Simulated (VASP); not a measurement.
# In2Se3 (P-1) in VASP: a series of runs

The runs below take In2Se3 through evGW0 quasiparticle levels, G0W0 quasiparticle levels, with PBEsol.

Program: VASP 6.6.1. These are calculated values, not measurements. Logs are shortened: lines on timing, memory, paths and dates and some standing lists are left out, and cuts for length are marked.

## 1. The structure

The typed cell holds 5 atoms: a = 3.975 Å, b = 3.976 Å, c = 9.864 Å, α = 89.81°, β = 89.90°, γ = 60.03°.

The cell comes from a database or a generator and needn't be the stable form of this composition.

## 2. EvGW0 quasiparticle levels, PBEsol

POSCAR reads:

```
In2Se3
1.0
    3.9754087609      0.0000000000      0.0000000000
    1.9860987340      3.4440312671      0.0000000000
    0.0164400351      0.0283337680      9.8640783640
In Se
2 3
Direct
    0.6668480600      0.6658312300      0.1896293000
    0.3331519400      0.3341687700      0.8103707000
    0.6665612000      0.6688156900      0.6763452800
    0.3334388000      0.3311843100      0.3236547200
    0.0000000000      0.0000000000      0.0000000000
```

INCAR.step1 reads:

```
SYSTEM = In2Se3
  PREC = Accurate
  ENCUT = 500
  EDIFF = 1E-8
  ISMEAR = 0
  SIGMA = 0.01
  LREAL = .False.
  LASPH = .True.
  NELM = 80
  ALGO = Normal
  LWAVE = .True.
  LCHARG = .False.
  GGA = PS
  KPAR = 4
```

INCAR.step2 reads:

```
SYSTEM = In2Se3
  PREC = Accurate
  ENCUT = 500
  EDIFF = 1E-8
  ISMEAR = 0
  SIGMA = 0.01
  LREAL = .False.
  LASPH = .True.
  NELM = 1
  ALGO = Exact
  LWAVE = .True.
  LCHARG = .False.
  GGA = PS
  NBANDS = 425
  LOPTICS = .True.
  ISTART = 1
  KPAR = 4
```

INCAR.step3 reads:

```
SYSTEM = In2Se3
  PREC = Accurate
  ENCUT = 500
  EDIFF = 1E-8
  ISMEAR = 0
  SIGMA = 0.01
  LREAL = .False.
  LASPH = .True.
  ALGO = EVGW0
  LWAVE = .False.
  LCHARG = .False.
  GGA = PS
  NELMGW = 4
  NBANDS = 425
  ENCUTGW = 120
  NOMEGA = 50
  PRECFOCK = Fast
  ISTART = 1
  NBANDSGW = 30
  KPAR = 4
```

KPOINTS reads:

```
regular mesh
0
Gamma
  4 4 1
  0 0 0
```

Potentials or basis: VASP PAW PBE potentials, release 64 (In_d_GW, Se_GW).

Run with:

```console
$ cat potpaw_PBE.64/In_d_GW/POTCAR potpaw_PBE.64/Se_GW/POTCAR > POTCAR
$ cp INCAR.step1 INCAR
$ mpirun -np 4 vasp_std > vasp.out
$ cp INCAR.step2 INCAR
$ mpirun -np 4 vasp_std > vasp.out
$ cp INCAR.step3 INCAR
$ mpirun -np 4 vasp_std > vasp.out
```

OUTCAR:

```text
SYSTEM = In2Se3
   PREC = Accurate
   ENCUT = 500
   EDIFF = 1E-8
   ISMEAR = 0
   LREAL = .False.
   LASPH = .True.
   GGA = PS
   NELMGW = 4
   ENCUTGW = 120
   PRECFOCK = Fast
   ISTART = 1

 ion  position               nearest neighbor table
   1  0.667  0.666  0.190-   4 2.65   4 2.65   4 2.65   5 2.96   5 2.96   5 2.96
   2  0.333  0.334  0.810-   3 2.65   3 2.65   3 2.65   5 2.96   5 2.96   5 2.96
   3  0.667  0.669  0.676-   2 2.65   2 2.65   2 2.65
   4  0.333  0.331  0.324-   1 2.65   1 2.65   1 2.65
   5  0.000  0.000  0.000-   1 2.96   2 2.96   1 2.96   2 2.96   2 2.96   1 2.96

  LATTYP: Found a triclinic cell.
 ALAT       =     6.8848328215
 B/A-ratio  =     0.5774154382
 C/A-ratio  =     1.7498277716
 COS(alpha) =     0.0010980696
 COS(beta)  =     0.2881378572
 COS(gamma) =     0.8658899423

  Lattice vectors:

 A1 = (  -5.9615074949,  -3.4440312671,   0.0000000000)
 A2 = (  -3.9754087609,   0.0000000000,   0.0000000000)
 A3 = (  -0.0132287422,  -6.9163963022,  -9.8640783640)

Analysis of symmetry for initial positions (statically):
=====================================================================
 Subroutine PRICEL returns:
 Original cell was already a primitive cell.

 Routine SETGRP: Setting up the symmetry group for a
 triclinic supercell.

 Subroutine GETGRP returns: Found  2 space group operations
 (whereof  2 operations were pure point group operations)
 out of a pool of  2 trial point group operations.

The static configuration has the point symmetry S_2 .

Analysis of symmetry for dynamics (positions and initial velocities):
=====================================================================
 Subroutine PRICEL returns:
 Original cell was already a primitive cell.

 Routine SETGRP: Setting up the symmetry group for a
 triclinic supercell.

 Subroutine GETGRP returns: Found  2 space group operations
 (whereof  2 operations were pure point group operations)
 out of a pool of  2 trial point group operations.

The dynamic configuration has the point symmetry S_2 .

 Subroutine INISYM returns: Found  2 space group operations
 (whereof  2 operations are pure point group operations),
 and found     1 'primitive' translations

----------------------------------------------------------------------------------------

                                     Primitive cell

  volume of cell :     135.0534

  direct lattice vectors                    reciprocal lattice vectors
     3.975408761  0.000000000  0.000000000     0.251546460 -0.145061431 -0.000002564
     1.986098734  3.444031267  0.000000000     0.000000000  0.290357410 -0.000834028
     0.016440035  0.028333768  9.864078364     0.000000000  0.000000000  0.101377946

  length of vectors
     3.975408761  3.975668441  9.864132757     0.290376377  0.290358608  0.101377946

  position of ions in fractional coordinates (direct lattice)
     0.666848060  0.665831230  0.189629300
     0.333151940  0.334168770  0.810370700
     0.666561200  0.668815690  0.676345280
     0.333438800  0.331184310  0.323654720
     0.000000000  0.000000000  0.000000000

  ion indices of the primitive-cell ions
   primitive index   ion index
                 1           1
                 2           2
                 3           3
                 4           4
                 5           5

----------------------------------------------------------------------------------------

 KPOINTS: regular mesh

Automatic generation of k-mesh.
 Grid dimensions read from file:
 generate k-points for:    4    4    1

 Generating k-lattice:

  Cartesian coordinates                     Fractional coordinates (reciprocal lattice)
     0.062886615 -0.036265358 -0.000000641     0.250000000 -0.000000000 -0.000000000
     0.000000000  0.072589353 -0.000208507     0.000000000  0.250000000 -0.000000000
     0.000000000  0.000000000  0.101377946     0.000000000  0.000000000  1.000000000

  Length of vectors
     0.072594094  0.072589652  0.101377946

  Shift w.r.t. Gamma in fractional coordinates (k-lattice)
     0.000000000  0.000000000  0.000000000

 Subroutine IBZKPT returns following result:
 ===========================================

 Found     10 irreducible k-points:

 Following reciprocal coordinates:
            Coordinates               Weight
  0.000000  0.000000  0.000000      1.000000
  0.250000 -0.000000 -0.000000      2.000000
  0.500000 -0.000000 -0.000000      1.000000
  0.000000  0.250000  0.000000      2.000000
  0.250000  0.250000  0.000000      2.000000
  0.500000  0.250000  0.000000      2.000000
 -0.250000  0.250000  0.000000      2.000000
  0.000000  0.500000  0.000000      1.000000
  0.250000  0.500000  0.000000      2.000000
  0.500000  0.500000  0.000000      1.000000
   k-points           NKPTS =     10   k-points in BZ     NKDIM =     16   number of bands    NBANDS=    425
   number of dos      NEDOS =    301   number of ions     NIONS =      5
   total plane-waves  NPLWV =  64800
   dimension x,y,z NGX =    30 NGY =   30 NGZ =   72
   dimension x,y,z NGXF=    60 NGYF=   60 NGZF=  144
   ions per type =               2   3
   NGX,Y,Z   is equivalent  to a cutoff of  12.55, 12.54, 12.13 a.u.
   NGXF,Y,Z  is equivalent  to a cutoff of  25.09, 25.09, 24.27 a.u.
 SYSTEM =  In2Se3
   PREC   = accura    normal or accurate (medium, high low for compatibility)
   ISTART =      1    job   : 0-new  1-cont  2-samecut
   ICHARG =      0    charge: 1-file 2-atom 10-const
   ISPIN  =      1    spin polarized calculation?
   LNONCOLLINEAR =      F non collinear calculations
   LSORBIT =      F    spin-orbit coupling
   LASPH  =      T    aspherical Exc in radial PAW
   ENCUT  =  500.0 eV  36.75 Ry    6.06 a.u.   7.25  7.25 17.98*2*pi/ulx,y,z
   NELM   =     60;   NELMIN=  2; NELMDL=  0     # of ELM steps
   EDIFF  = 0.1E-07   stopping-criterion for ELM
   LREAL  =      F    real-space projection
   EDIFFG = 0.1E-06   stopping-criterion for IOM
   NSW    =      0    number of steps for IOM
   IBRION =     -1    ionic relax: 0-MD 1-quasi-New 2-CG
   NFREE  =      0    steps in history (QN), initial steepest desc. (CG)
   ISIF   =      0    stress and relaxation
   ISYM   =      3    0-nonsym 1-usesym 2-fastsym
   POTIM  = 0.5000    time-step for ionic-motion
   TEBEG  =    0.0;   TEEND  =   0.0 temperature during run
   PSTRESS=    0.0 pullay stress
   NELECT =      44.0000    total number of electrons
   NUPDOWN=      -1.0000    fix difference up-down
   EMIN   =  10.00;   EMAX   =-10.00  energy-range for DOS
   EFERMI =   0.00;   METHOD = LEGACY
   ISMEAR =     0;   SIGMA  =   0.01  broadening in eV -4-tet -1-fermi 0-gaus
   EFERMI_NEDOS =   21; number of points for ismear=-14 and -15
   IALGO  =     38    algorithm
   IMIX   =      4    mixing-type and parameters
     AMIX     =   0.40;   BMIX     =  1.00
     AMIX_MAG =   1.60;   BMIX_MAG =  1.00
  volume/ion in A,a.u.               =      27.01       182.28
  Fermi-wavevector in a.u.,A,eV,Ry     =   1.126481  2.128741 17.265246  1.268960
  Thomas-Fermi vector in A             =   2.263163
   LORBIT       =      0    0 simple, 1 ext, 2 COOP (PROOUT), +10 PAW based schemes
   GGA     = PS    functional components
   LHFCALC =     T    Hartree Fock is set to
   PRECFOCK=fast      Normal, Fast or Accurate (Low or Medium for compatibility)
   ENCUT4O =  -1.0   cutoff for four orbital integrals eV
   NKREDX  =     1    reduce k-point grid by
   NKREDY  =     1    reduce k-point grid by
   NKREDZ  =     1    reduce k-point grid by
   AEXX    =    1.0000 exact exchange contribution
   HFSCREEN=    0.0000 screening length (either q_TF or 0.3 A-1)
   HFSCREENC=   0.0000 screening length for correlation (either q_TF or 0.3 A-1)
   ENCUTFOCK=  -1.0 apply spherical cutoff to Coloumb kernel
   IVDW    =     0    specifies the selected vdW correction
   LEPSILON=     F    determine dielectric tensor
   LRPA    =     F    only Hartree local field effects (RPA)
   LRPAFORCE           =     F    calculate RPA forces
   ENCUTGW             = 120.0    cutoff for response function in eV
   ENCUTGWSOFT         =  96.0    soft cutoff for Coulomb kernel in GW response function in eV
   ENCUTLF             =  -1.0    cutoff for local field effects
   NELMGW              =     4    number of iterations in solving QP/BSE equation
   NELMHF              =     1    number of iterations in the inner HF iteration
   NKREDLFX            =     1    NKREDLFY  =   1   NKREDLFZ  =   1
 non-spin polarized calculation
 Gauss-broadening in eV      SIGMA  =   0.01
  energy-cutoff  :      500.00
  volume of cell :      135.05
 maximum number of plane-waves:      3431
 NGX is ok and might be reduce to    30
  NGX = 16; NGY = 16; NGZ = 40
   NGX = 15   NGY = 15   NGZ = 35
 maximum number of plane-waves:       414

 QP shifts <psi_nk| G(iteration)W_0 |psi_nk>: iteration 1
 for sc-GW calculations column KS-energies equals QP-energies in previous step
 and V_xc(KS)=  KS-energies - (<T + V_ion + V_H > + <T+V_H+V_ion>^1  + <V_x>^1)

 k-point   1 :       0.0000    0.0000    0.0000
  band No.  KS-energies  QP-energies   sigma(KS)   V_xc(KS)     V^pw_x(r,r')   Z            occupation Imag(sigma)

      1     -11.3797     -13.5910     -19.8145     -16.5981     -25.3936       0.6875       2.0000       0.3704
      2     -11.3797     -13.5910     -19.8145     -16.5981     -25.3936       0.6875       2.0000       0.3704
      3     -11.3681     -13.5796     -19.8357     -16.6160     -25.4077       0.6869       2.0000       0.3610
      4     -11.3681     -13.5796     -19.8357     -16.6160     -25.4077       0.6869       2.0000       0.3610
      5     -11.3635     -13.5019     -19.5853     -16.4493     -25.1350       0.6819       2.0000       0.3211
      6     -11.3635     -13.5019     -19.5853     -16.4493     -25.1350       0.6819       2.0000       0.3211
[... 328 lines left out ...]
     29       8.5480       8.7426     -10.3801     -10.6418      -5.5877       0.7434       0.0000      -0.1427
     30      10.1422      10.3536     -10.1445     -10.4340      -4.9723       0.7305       0.0000      -0.2100

 QP shifts <psi_nk| G(iteration)W_0 |psi_nk>: iteration 2

 k-point   1 :       0.0000    0.0000    0.0000
  band No. old QP-enery  QP-energies   sigma(KS)   T+V_ion+V_H  V^pw_x(r,r')   Z            occupation Imag(sigma)

      1     -13.5910     -14.2115     -19.7193       5.2185     -25.3936       0.6820       2.0000       0.3341
      2     -13.5910     -14.2115     -19.7193       5.2185     -25.3936       0.6820       2.0000       0.3341
      3     -13.5796     -14.2008     -19.7378       5.2480     -25.4077       0.6824       2.0000       0.3243
      4     -13.5796     -14.2008     -19.7378       5.2480     -25.4077       0.6824       2.0000       0.3243
      5     -13.5019     -14.1713     -19.5667       5.0858     -25.1350       0.6838       2.0000       0.2723
      6     -13.5019     -14.1713     -19.5667       5.0858     -25.1350       0.6838       2.0000       0.2723
[... 328 lines left out ...]
     29       8.7426       8.7620     -10.4210      19.1898      -5.5877       0.7419       0.0000      -0.1465
     30      10.3536      10.3722     -10.1969      20.5761      -4.9723       0.7273       0.0000      -0.2186

 QP shifts <psi_nk| G(iteration)W_0 |psi_nk>: iteration 3

 k-point   1 :       0.0000    0.0000    0.0000
  band No. old QP-enery  QP-energies   sigma(KS)   T+V_ion+V_H  V^pw_x(r,r')   Z            occupation Imag(sigma)

      1     -14.2115     -14.3949     -19.6995       5.2185     -25.3936       0.6802       2.0000       0.3199
      2     -14.2115     -14.3949     -19.6995       5.2185     -25.3936       0.6802       2.0000       0.3199
      3     -14.2008     -14.3836     -19.7174       5.2480     -25.4077       0.6806       2.0000       0.3110
      4     -14.2008     -14.3836     -19.7174       5.2480     -25.4077       0.6806       2.0000       0.3110
      5     -14.1713     -14.3742     -19.5541       5.0858     -25.1350       0.6831       2.0000       0.2539
      6     -14.1713     -14.3742     -19.5541       5.0858     -25.1350       0.6831       2.0000       0.2539
[... 328 lines left out ...]
     29       8.7620       8.7612     -10.4289      19.1898      -5.5877       0.7415       0.0000      -0.1473
     30      10.3722      10.3714     -10.2051      20.5761      -4.9723       0.7275       0.0000      -0.2198

 QP shifts <psi_nk| G(iteration)W_0 |psi_nk>: iteration 4

 k-point   1 :       0.0000    0.0000    0.0000
  band No. old QP-enery  QP-energies   sigma(KS)   T+V_ion+V_H  V^pw_x(r,r')   Z            occupation Imag(sigma)

      1     -14.3949     -14.4507     -19.6953       5.2185     -25.3936       0.6806       2.0000       0.3156
      2     -14.3949     -14.4507     -19.6953       5.2185     -25.3936       0.6806       2.0000       0.3156
      3     -14.3836     -14.4395     -19.7136       5.2480     -25.4077       0.6812       2.0000       0.3067
      4     -14.3836     -14.4395     -19.7136       5.2480     -25.4077       0.6812       2.0000       0.3067
      5     -14.3742     -14.4340     -19.5477       5.0858     -25.1350       0.6818       2.0000       0.2486
      6     -14.3742     -14.4340     -19.5477       5.0858     -25.1350       0.6818       2.0000       0.2486
[... 328 lines left out ...]
     29       8.7612       8.7599     -10.4303      19.1898      -5.5877       0.7417       0.0000      -0.1475
     30      10.3714      10.3702     -10.2064      20.5761      -4.9723       0.7276       0.0000      -0.2200
```

Wall time 24 min (4 MPI ranks of Intel Xeon Platinum 8488C (Sapphire Rapids), shared host); peak memory 2.9 GiB.

What came out:

```
Band gap on the k mesh, mean-field level : 0.28 eV, indirect (least direct gap 0.48 eV)
Quasiparticle gap                        : 0.76 eV
Least direct quasiparticle gap           : 0.96 eV
```

Quasiparticle gap after each update of the energies (eV): 0.68, 0.71, 0.76, 0.76

Caveat: the k mesh is coarse (spacing up to 0.64 Å⁻¹), so the values aren't converged; bands, screening cutoff and mesh are small and nothing is extrapolated, so the quasiparticle values aren't converged; spin-orbit coupling is left out, which moves the levels of the heavy elements; an odd mesh through Γ misses points on the zone boundary, where band edges often lie.

(Part 1 of 2 ends here.)
